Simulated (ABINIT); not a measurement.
**GaP in ABINIT: convergence with boxcutmin**

Input of the first run (boxcutmin 1.3); the others differ in this setting and in those tied to it:

Contents of run.abi:

```
pp_dirpath "./"
pseudos "Ga.upf, P.upf"

acell 3*1.0 Angstrom
rprim
     3.8417188846     0.0000000000     0.0000000000
    -1.9208594423     3.3270261483     0.0000000000
     0.0000000000     0.0000000000     6.3329327300
ntypat 2
znucl 31 15
natom 4
typat 1 1 2 2
xred
     0.3333333333     0.6666666667     0.0000544900
     0.6666666667     0.3333333333     0.5000544900
     0.3333333333     0.6666666667     0.3739455100
     0.6666666667     0.3333333333     0.8739455100

ecut 1088.455450 eV

kptopt 1
ngkpt 7 7 3
nshiftk 1
shiftk 0.0 0.0 0.0

ixc -106131

nband 22
occopt 7
tsmear 0.00183747

nstep 100
tolvrs 1.0e-10
boxcutmin 1.3

iomode 3
prtwf 0
prtden 0
prteig 0
prtebands 0
enunit 1
prtvol 2
```

Potentials or basis: PseudoDojo NC SR PBE v0.5 standard.

Launch:

```console
$ abinit run.abi > log 2>&1
```

Measurements of this composition are mostly on another form, of space group No. 216.

Hardware: 1 thread of Arm Neoverse V1, with other jobs on the host.

The values tried are 1.3, 1.5, 1.7, 1.85, 2, 2.3, 2.7, loosest first. From which on does the largest force stay within 0.005 eV/Å of the tightest run that finished?

From 1.5 on.

```csv
boxcutmin,"energy less the tightest run, at zero smearing (meV/atom)",pressure (GPa),largest force (eV/Å),SCF cycles,CPU time (s),peak memory (GiB)
1.3,-2.33,6.33,0.050,12,66,0.09
1.5,-0.41,6.18,0.012,12,68,0.1
1.7,0.03,6.15,0.011,13,82,0.11
1.85,0.00,6.15,0.011,13,90,0.12
2,0.00,6.15,0.011,13,110,0.13
2.3,0.00,6.15,0.011,14,120,0.15
2.7,0.00,6.15,0.011,14,180,0.2
```

Against the tightest run, the energy stays within 1 meV/atom from 1.5 on; the pressure stays within 0.1 GPa from 1.5 on. The tightest run that finished is the yardstick and may itself not be fully converged.

Caveat, for the tightest run too: the potentials were made for another functional, which shifts forces and pressure; an odd mesh through Γ misses points on the zone boundary, where band edges often lie.
